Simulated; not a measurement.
Calculated with an electronic-structure code: Nb₃Te₄, relaxation

input.yaml:

```yaml
crystal:
  lattice:
    - [10.578471, 0.0, 0.0]
    - [-5.289235, 9.161227, 0.0]
    - [0.0, 0.0, 3.615178]
  atoms:
    - { symbol: Te, position: [0.3389, 0.2731, 0.25] }
    - { symbol: Te, position: [0.0658, 0.3389, 0.75] }
    - { symbol: Te, position: [0.7269, 0.0658, 0.25] }
    - { symbol: Te, position: [0.6611, 0.7269, 0.75] }
    - { symbol: Te, position: [0.9342, 0.6611, 0.25] }
    - { symbol: Te, position: [0.2731, 0.9342, 0.75] }
    - { symbol: Nb, position: [0.4886, 0.1039, 0.25] }
    - { symbol: Nb, position: [0.3847, 0.4886, 0.75] }
    - { symbol: Nb, position: [0.8961, 0.3847, 0.25] }
    - { symbol: Nb, position: [0.5114, 0.8961, 0.75] }
    - { symbol: Nb, position: [0.6153, 0.5114, 0.25] }
    - { symbol: Nb, position: [0.1039, 0.6153, 0.75] }
    - { symbol: Te, position: [0.6667, 0.3333, 0.75] }
    - { symbol: Te, position: [0.3334, 0.6667, 0.25] }
  symmetry: { tolerance: 0.0003 }
kpoints:
  mp_grid: { grid: [3, 3, 8], shift: [0, 0, 0] }
magnetization:
  spin_polarized: false
scf:
  occupations: { method: fermi_dirac }
  lower_state_search: "off"
hamiltonian:
  pseudopotentials: { kind: paw }
  xc: r2scan
basis:
  ecutwfc: 500
  fft_grid_basis: typed
relax:
  max_steps: 40
  cell: { p_target: 0.0 }
  f_tol: 0.03
output:
  forces: true
  stress: true
  eigenvalues: true
  populations: true
  elf: true
  write_potential: true
  volumetric_format: npy
  dos:
    e_range: [-12, 8]
    de: 0.05
    projected: { site_lists: { Nb: [Nb], Te: [Te] } }
  bader: false
checkpoint:
  read: saved_state
```

Launch command:

```bash
dft run input.yaml --threads 2 --pin off --max-ram 3584MiB --backend cpu --events-out ev --progress --plain --runs-dir out
```

Origin of the cell: a database entry, scaled a little.

The smearing width isn't typed, so it takes its default of 0.1 eV.

The saved state is a converged single point of the same cell.

Steps («new basis» is an SCF on plane waves selected anew at the same cell):

| step | ΔF (meV/atom) | max force component (eV/Å) | P (GPa) | volume (Å³) | SCF iterations | step was |
| --- | --- | --- | --- | --- | --- | --- |
| 1 | 0.0 | 0.488 | 5.32 | 350.35 | 6 | accepted |
| 2 | 23.4 | 0.790 | -6.22 | 399.83 | 7 | rejected |
| 3 | -22.7 | 0.111 | -0.73 | 373.38 | 10 | accepted |
| 4 | -23.2 | 0.028 | 0.06 | 370.69 | 6 | accepted |
| 5 | -23.2 | 0.005 | 0.00 | 370.72 | 6 | accepted |
| 6 | -23.6 | 0.005 | 0.01 | 370.72 | 6 | new basis |

Step 1, with forces in eV/Å:

```xyz
14
Lattice="10.578 0.000 0.000 -5.289 9.161 0.000 0.000 0.000 3.615" Properties=species:S:1:pos:R:3:forces:R:3 pbc="T T T" step=1
Te    2.141    2.502    0.904   -0.322   -0.378    0.000
Te   -1.096    3.105    2.711    0.166   -0.468    0.000
Te    7.341    0.603    0.904    0.488   -0.090    0.000
Te    3.149    6.659    2.711    0.322    0.378    0.000
Te    6.386    6.056    0.904   -0.166    0.468    0.000
Te   -2.052    8.558    2.711   -0.488    0.090    0.000
Nb    4.619    0.952    0.904   -0.026   -0.111    0.000
Nb    1.485    4.476    2.711    0.083   -0.078    0.000
Nb    7.445    3.524    0.904    0.109    0.033    0.000
Nb    0.670    8.209    2.711    0.026    0.111    0.000
Nb    3.804    4.685    0.904   -0.083    0.078    0.000
Nb   -2.155    5.637    2.711   -0.109   -0.033    0.000
Te    5.289    3.054    2.711    0.000    0.000    0.000
Te    0.000    6.107    0.904    0.000    0.000    0.000
```

Step 3, with forces in eV/Å:

```xyz
14
Lattice="10.833 0.000 0.000 -5.417 9.382 0.000 0.000 0.000 3.674" Properties=species:S:1:pos:R:3:forces:R:3 pbc="T T T" step=3
Te    2.180    2.567    0.918    0.031    0.110    0.000
Te   -1.133    3.171    2.755   -0.079    0.082    0.000
Te    7.520    0.605    0.918   -0.111   -0.028    0.000
Te    3.237    6.815    2.755   -0.031   -0.110    0.000
Te    6.549    6.210    0.918    0.079   -0.082    0.000
Te   -2.104    8.777    2.755    0.111    0.028    0.000
Nb    4.746    0.944    0.918    0.037   -0.007    0.000
Nb    1.556    4.582    2.755    0.024    0.029    0.000
Nb    7.643    3.638    0.918   -0.013    0.035    0.000
Nb    0.671    8.438    2.755   -0.037    0.007    0.000
Nb    3.861    4.800    0.918   -0.024   -0.029    0.000
Nb   -2.226    5.743    2.755    0.013   -0.035    0.000
Te    5.417    3.127    2.755    0.000    0.000    0.000
Te    0.000    6.254    0.918    0.000    0.000    0.000
```

Step 4, with forces in eV/Å:

```xyz
14
Lattice="10.807 0.000 0.000 -5.404 9.360 0.000 0.000 0.000 3.665" Properties=species:S:1:pos:R:3:forces:R:3 pbc="T T T" step=4
Te    2.168    2.569    0.916    0.013   -0.024    0.000
Te   -1.141    3.162    2.749    0.027   -0.001    0.000
Te    7.498    0.593    0.916    0.014    0.023    0.000
Te    3.236    6.790    2.749   -0.013    0.024    0.000
Te    6.545    6.197    0.916   -0.027    0.001    0.000
Te   -2.095    8.766    2.749   -0.014   -0.023    0.000
Nb    4.738    0.949    0.916   -0.028   -0.001    0.000
Nb    1.548    4.578    2.749   -0.013   -0.024    0.000
Nb    7.617    3.629    0.916    0.014   -0.024    0.000
Nb    0.665    8.411    2.749    0.028    0.001    0.000
Nb    3.856    4.782    0.916    0.013    0.024    0.000
Nb   -2.213    5.730    2.749   -0.014    0.024    0.000
Te    5.404    3.120    2.749    0.000    0.000    0.000
Te    0.000    6.240    0.916    0.000    0.000    0.000
```

Step 6, with forces in eV/Å:

```xyz
14
Lattice="10.807 0.000 0.000 -5.404 9.359 0.000 0.000 0.000 3.665" Properties=species:S:1:pos:R:3:forces:R:3 pbc="T T T" step=6
Te    2.174    2.566    0.916    0.001    0.002    0.000
Te   -1.135    3.165    2.749   -0.001    0.001    0.000
Te    7.498    0.599    0.916   -0.002    0.000    0.000
Te    3.230    6.793    2.749   -0.001   -0.002    0.000
Te    6.539    6.194    0.916    0.001   -0.001    0.000
Te   -2.095    8.760    2.749    0.002    0.000    0.000
Nb    4.735    0.947    0.916    0.003   -0.004    0.000
Nb    1.548    4.574    2.749    0.005    0.001    0.000
Nb    7.620    3.627    0.916    0.002    0.005    0.000
Nb    0.669    8.413    2.749   -0.003    0.004    0.000
Nb    3.856    4.785    0.916   -0.005   -0.001    0.000
Nb   -2.216    5.732    2.749   -0.002   -0.005    0.000
Te    5.404    3.120    2.749    0.000    0.000    0.000
Te    0.000    6.240    0.916    0.000    0.000    0.000
```

```yaml
Free_energy_lowered_by: 23.6 meV/atom
Volume_change: 5.81 %
Final_pressure: 0.01 GPa
Relaxation_steps_listed: 6
Gap_on_the_mesh: none (metal)
```

Caveats: no moments, though an odd count or open d shells may carry them; no spin-orbit coupling, though heavy elements are present; the relaxation held the start's symmetry, so the end may be a saddle point.

Time: 400 s of wall time on 2 CPU thread(s) of a shared host, from a saved density.
